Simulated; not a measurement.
## CoO: a faulty run and its cure

Intended: CoO, PBE, plane waves and PAW. The input:

```yaml
crystal:
  lattice:
    - [1.6022198417, 0.9250420569, 5.1329417806]
    - [-1.6022198417, 0.9250420569, 5.1329417806]
    - [0.0, -1.8500841138, 5.1329417806]
  atoms:
    - { symbol: Co, position: [0.99948773, 0.99948773, 0.99948773], spin: 2.0 }
    - { symbol: Co, position: [0.49949059, 0.49949059, 0.49949059] }
    - { symbol: O, position: [0.37549553, 0.37549553, 0.37549553] }
    - { symbol: O, position: [0.8755255, 0.8755255, 0.8755255] }
basis:
  ecutwfc: 420
kpoints:
  mp_grid: { grid: [12, 12, 12] }
hamiltonian:
  xc: pbe
scf:
  occupations: { method: gaussian, width: 0.01 }
output:
  forces: true
  stress: true
  eigenvalues: true
  populations: true
magnetization:
  spin_polarized: false
```

Command:

```bash
dft run input.yaml --threads 1 --pin off --max-ram 2560MiB --backend cpu --events-out ev --progress --plain --runs-dir out
```

Output, shortened:

```text
Error: inconsistent input (magnetization.spin_polarized): false but per-atom `spin:`, `per_species`, `initial_magnetization`, `magnetic_field`, or `spin_locking` is set
```

**Question.** What is the cause?
A. An atom listed twice
B. Starting moments without spin polarisation
C. Lattice vectors in bohr read as angstrom
D. Cartesian positions typed as fractional ones
E. One k-point for a metal

**Answer.** B. Moments need two spin channels. The cure is spin polarisation switched on.

Fix:

```diff
 crystal:
   atoms:
-    - { symbol: Co, position: [0.99948773, 0.99948773, 0.99948773], spin: 2.0 }
-    - { symbol: Co, position: [0.49949059, 0.49949059, 0.49949059] }
-    - { symbol: O, position: [0.37549553, 0.37549553, 0.37549553] }
-    - { symbol: O, position: [0.8755255, 0.8755255, 0.8755255] }
+    - { symbol: Co, position: [0.99948773, 0.99948773, 0.99948773], spin: -2.27 }
+    - { symbol: Co, position: [0.49949059, 0.49949059, 0.49949059], spin: 2.27 }
+    - { symbol: O, position: [0.37549553, 0.37549553, 0.37549553], spin: -0.16 }
+    - { symbol: O, position: [0.8755255, 0.8755255, 0.8755255], spin: 0.16 }
 magnetization:
-  spin_polarized: false
+  spin_polarized: true
```

Result of the mended run: a largest force of 0.140 eV/Å, site moments (μB) Co -2.07, Co +2.07, O -0.14, O +0.14.

The mended run took 52 s on 1 thread of Intel(R) Xeon(R) Platinum 8488C (Sapphire Rapids) (shared host), peak memory 0.73 GiB.

This zinc-blende form isn't the usual stable structure of the compound.